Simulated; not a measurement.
**Mn3Si: the effect of functional**

The system is Mn3Si.

```
Mn Si
1.0
     0.00000    2.89865    2.89865
     2.89865    0.00000    2.89865
     2.89865    2.89865    0.00000
Mn Si
3 1
Direct
  0.75000 0.75000 0.75000
  0.25000 0.25000 0.25000
  0.50000 0.50000 0.50000
  0.00000 0.00000 0.00000
```

The cell isn't the ideal one: volume scaled by 1.04.

Alike in all runs:

```yaml
Program: an electronic-structure code
Task: single point
Potentials_or_basis: all-electron LAPW, scalar-relativistic
Cutoff: 274 eV (chosen from the basis error)
Basis_error_allowed: 0.002 eV/atom
k_mesh: 8 × 8 × 8
Occupations: fermi-dirac, width 0.05 eV
Spin: collinear spin, ferromagnetic start
Starting_moments: "[4.0, 4.0, 4.0, 0.0] μB"
```

| functional | pressure (GPa) | moment (μB) |
| --- | --- | --- |
| LDA | ? | ? |
| PBEsol | -21.5 | 1.01 |
| r2SCAN | -8.5 | 1.00 |

Problem. What does the run with functional LDA give?

Solution. Pressure -28.2 GPa; moment 1.02 μB.

Caveats: the starting moments weren't kept.

Run times: 3 timed runs behind this (inputs of 4 atoms) took 5.8 s to 2.4 min of wall time each, on 4 threads of AMD EPYC 9R45 (Zen 5) or Intel Xeon Platinum 8488C (Sapphire Rapids). The hosts were shared, so the times are rough. The program was a development build.
